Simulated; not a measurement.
A plane-wave DFT run (scalar-relativistic PAW potentials unless the input names others): input and command.

```yaml
crystal:
  lattice:
    - [0.0, 2.1252648566, 3.4596839621]
    - [1.2270877465, 0.0, 3.4596839621]
    - [1.2270877465, 2.1252648566, 0.0]
  atoms:
    - { symbol: C, position: [0.1667114978, 0.8332885022, 0.1667114978] }
    - { symbol: C, position: [0.8332885022, 0.1667114978, 0.8332885022] }
basis:
  ecutwfc: 500
kpoints:
  mp_grid: { grid: [14, 14, 14] }
hamiltonian:
  xc: r2scan
scf:
  occupations: { method: gaussian, width: 0.02 }
  max_iter: 2
output:
  forces: true
  eigenvalues: true
  stress: true
```

```bash
dft run input.yaml --threads 1 --pin off --max-ram 2560MiB --backend cpu --events-out ev --progress --plain --runs-dir out
```

Abridged log:
```
Basis set: ecut = 500 eV, 467 PW (Γ), exchange–correlation on 120×108×72 points (64 copies of the dense FFT grid, shifted against one another)
Bands: 8, of which v1, the nominal top of the filled ones, is band 4 counted from 1 (3 counted from 0)
Symmetry: 8 space group operations
k-points: 428 of 2744
SCF iter   1: F=—  HF=-503.296516 eV  |F-HF|=—  |Δ(HF+E_count)|=         —  Δρ=7.48e-3  dr2=2.84e-3  dr2_τ=4.15e-1  ethr=1.77e-3  ⟨swp⟩=3.3  Hψ=42820  notcnv=0
SCF iter   2: F=—  HF=-503.334261 eV  |F-HF|=—  |Δ(HF+E_count)|=   3.77e-2  Δρ=4.67e-3  dr2=1.15e-3  dr2_τ=6.25e-5  ethr=3.55e-5  ⟨swp⟩=2.9  Hψ=23605  notcnv=0
```

Task: What should be changed?

Result: The fault is too few SCF iterations (scf.max_iter: not typed → 2, the first being the value of the sound run). Setting it back cures it. The log, from which this was withheld above, says: «Error: did not converge after 2 iterations: dr2 = 1.15e-3 (threshold 1.00e-7), under the density mixer `msr1`, which `scf.mixing.algorithm: auto` chose by the deck's other keys (type `scf.mixing.algorithm: msr1` to keep it); raise `scf.max_iter`, which need not help a stalled SCF, or adjust the mixing (`scf.mixing`) or, under a smearing, its width (`scf.occupations.width` …» The run stopped without converging. A reference run on usual settings, whose relaxation ended at this geometry, converged, and the end of its own relaxation has pressure 0.77 GPa, largest force 0.002 eV/Å, gap on the mesh 0.53 eV (its cell was held, or driven to that pressure on purpose).

It took 2.8 s on 1 thread of Intel(R) Xeon(R) 6975P-C (Granite Rapids), on a shared host, peak memory 0.4 GiB.